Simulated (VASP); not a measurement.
A run of VASP 6.6.1:

Contents of INCAR:

```
SYSTEM = Si
  ALGO = Normal
  EDIFF = 1E-5
  ENCUT = 350
  GGA = PS
  ISIF = 2
  ISMEAR = 0
  ISPIN = 2
  KPAR = 4
  LASPH = .TRUE.
  LCHARG = .FALSE.
  LORBIT = 11
  LREAL = Auto
  LWAVE = .FALSE.
  MAGMOM = 0 0 0 0 0 0 0 0 0 0 0 0.25 0.25 0.25 0 0 0 0 0 0.25 0 0 0
  NELECT = 91.0
  NELM = 120
  PREC = Accurate
  SIGMA = 0.03
```

File KPOINTS:

```
k-points
0
G
  2 3 3
  0 0 0
```

The input POSCAR:

```
Si
1.0
    0.0000000000      8.1555000000      8.1555000000
    5.4370000000      0.0000000000      5.4370000000
    5.4370000000      5.4370000000      0.0000000000
Si
23
Direct
    0.0000000000      0.0000000000      0.5000000000
    0.0000000000      0.5000000000      0.0000000000
    0.0000000000      0.5000000000      0.5000000000
    0.3333330000      0.0000000000      0.0000000000
    0.3333330000      0.0000000000      0.5000000000
    0.3333330000      0.5000000000      0.0000000000
    0.3333330000      0.5000000000      0.5000000000
    0.6666670000      0.0000000000      0.0000000000
    0.6666670000      0.0000000000      0.5000000000
    0.6666670000      0.5000000000      0.0000000000
    0.6666670000      0.5000000000      0.5000000000
    0.0833333333      0.1250000000      0.1250000000
    0.0833333333      0.1250000000      0.6250000000
    0.0833333333      0.6250000000      0.1250000000
    0.0833333333      0.6250000000      0.6250000000
    0.4166663333      0.1250000000      0.1250000000
    0.4166663333      0.1250000000      0.6250000000
    0.4166663333      0.6250000000      0.1250000000
    0.4166663333      0.6250000000      0.6250000000
    0.7500003333      0.1250000000      0.1250000000
    0.7500003333      0.1250000000      0.6250000000
    0.7500003333      0.6250000000      0.1250000000
    0.7500003333      0.6250000000      0.6250000000
```

Potentials or basis: VASP PAW PBE potentials, release 64 (Si).

The run is started by

```bash
$ cat potpaw_PBE.64/Si/POTCAR > POTCAR
$ mpirun -np 4 vasp_std > vasp.out
```

Hardware: 4 MPI ranks on Intel(R) Xeon(R) 6975P-C (Granite Rapids), on a shared host.

**Question.** How long does it take, and how much memory?

**Answer.** Wall time 67 s on 4 MPI ranks on Intel(R) Xeon(R) 6975P-C (Granite Rapids) (shared host), peak memory 0.58 GiB a rank. Counts: scf iterations 14, k points 8.
